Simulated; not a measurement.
**TiRh₃ at several levels of theory**

One geometry, relaxed with PBE, and single points on it; plane waves with PAW potentials, scalar-relativistic unless the row names spin-orbit coupling. No spin polarisation. Meshes are on the primitive cell of 4 atoms. Gaps are the least over mesh and band path; pressure is positive in compression. Smearing is Gaussian, 0.10 eV.

```cif
data_structure
_symmetry_space_group_name_H-M 'Pm-3m'
_symmetry_Int_Tables_number 221
_cell_length_a 3.8484
_cell_length_b 3.8484
_cell_length_c 3.8484
_cell_angle_alpha 90.000
_cell_angle_beta 90.000
_cell_angle_gamma 90.000
_cell_volume 57.00
loop_
_atom_site_label
_atom_site_type_symbol
_atom_site_symmetry_multiplicity
_atom_site_Wyckoff_symbol
_atom_site_fract_x
_atom_site_fract_y
_atom_site_fract_z
_atom_site_occupancy
Ti1 Ti 1 a 0.00000 0.00000 0.00000 1
Rh1 Rh 3 c 0.00000 0.50000 0.50000 1
```

```tsv
level	cutoff (eV)	k mesh	gap (eV)	pressure (GPa)	rough cost with bands (core-min)
PBE	420	12×12×12	0	0.0	0.4
```

Q: What do r2SCAN, PBE with spin-orbit coupling, LDA give on the same cell?

A:
```tsv
level	cutoff (eV)	k mesh	gap (eV)	pressure (GPa)	rough cost with bands (core-min)
r2SCAN	500	12×12×12	0	-5.2	0.6
PBE with spin-orbit coupling	420	12×12×12	0	0.1	1.2
LDA	420	12×12×12	0	-14.8	0.4
```

Spin polarisation was left out, and a magnetic state may lie lower.

Hardware used for the timed runs behind this: one thread of Intel Xeon Platinum 8559C (Emerald Rapids), where recorded. Some hosts were shared, and the program was a development build.
